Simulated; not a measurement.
NaMgF3: the gap against volume

NaMgF3, Pm-3m, a = 3.955 Å. The structure is a COD entry; whether it is the stable form wasn't checked. The program: PBE, PAW, 420 eV, Γ-centred 6×6×6 mesh on 5 atoms, Gaussian smearing 0.02 eV; no spin polarisation. Symmetry fixes shape and atoms, so the cell is only scaled; x = ln(V/V0) with V0 = 12.369 Å³/atom. The gap is read at the mesh points alone.

| x | gap y (eV) |
| --- | --- |
| -0.1278 | 6.550 |
| -0.0943 | 6.379 |
| -0.0619 | 6.218 |
| -0.0305 | 6.067 |
| 0.0000 | 5.924 |
| 0.0296 | 5.787 |
| 0.0583 | 5.660 |
| 0.0953 | ? |

Problem. Fit a straight line to the other rows, give the volume deformation potential of the gap and its pressure coefficient, and predict the missing gap. B0 = 69.2 GPa.

Solution. Means x = -0.03237, y = 6.0836; Σ(Δx)² = 0.02693, ΣΔxΔy = -0.1288; the slope is their ratio. y = 5.9288 − 4.7817 x. The slope is the deformation potential a = dE_g/d ln V = -4.78 eV, and dE_g/dP = −a/B0 = 69.1 meV/GPa. At x = 0.0953 the fit asked for gives 5.473 eV. The run gave 5.497 eV, so the fit is 0.024 eV too low, 2.3 % of the span of the series, against an rms of 0.007 eV on the fitted rows. The row lies outside the fitted range. With a term in x² added, a fit to the same known rows predicts 5.500 eV, so most of the miss is curvature that the known rows already hold.

Semilocal functionals give gaps under the measured ones; changes of the gap mostly carry over better.

Symmetry holds off the tilts and polar distortions that many cubic perovskites undergo.

Cost: 8 runs of about 0.46 core-minutes in all, on Arm Neoverse V2 (shared hosts).